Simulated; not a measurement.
CuRhO2 (R-3m) under several functionals

Plane-wave DFT with scalar-relativistic PAW potentials. The same structure was relaxed (cell and atoms, symmetry kept) in separate runs at each level. No spin polarisation.

How do the levels PBE, PBE+D3(BJ), PBEsol, r2SCAN compare?

```tsv
level	cutoff (eV)	k mesh	V (Å³/atom)	a (Å)	c (Å)	gap (eV)	B0 (GPa)
PBEsol	420	12×12×12	11.515	3.071	16.915	0.69	–
r2SCAN	500	12×12×12	11.696	3.085	17.023	1.02	173
PBE+D3(BJ)	420	12×12×12	11.764	3.087	17.105	0.71	–
PBE	420	12×12×12	12.043	3.122	17.117	0.68	–
```

The usual order of volumes, PBEsol < PBE, holds here (11.515, 12.043 Å³/atom). As a rule PBEsol, built on the gradient expansion of slowly varying densities, lies between LDA and PBE; PBE's stronger gradient term for exchange weakens bonds. Adding D3 to PBE changes the volume by -2.3 %; the term is attractive, so it pulls cells in. In ionic crystals its C6 for cations, set by coordination number and not by charge, is often too large, so it can pull in too far. r2SCAN lies 2.9 % under PBE in volume. Each gap belongs to its own cell, so it mixes the functional's effect with that of the volume; gaps are the least found on the k mesh or on a band path.

Run times: 8 of the runs behind this (inputs of 4 atoms) needed 38 s to 2.7 min of wall time each (median 1.7 min), on one thread of AMD EPYC 7R43 (Zen 3) or Intel Xeon Platinum 8559C (Emerald Rapids). The hosts were shared, so the times are rough. The program was a development build.
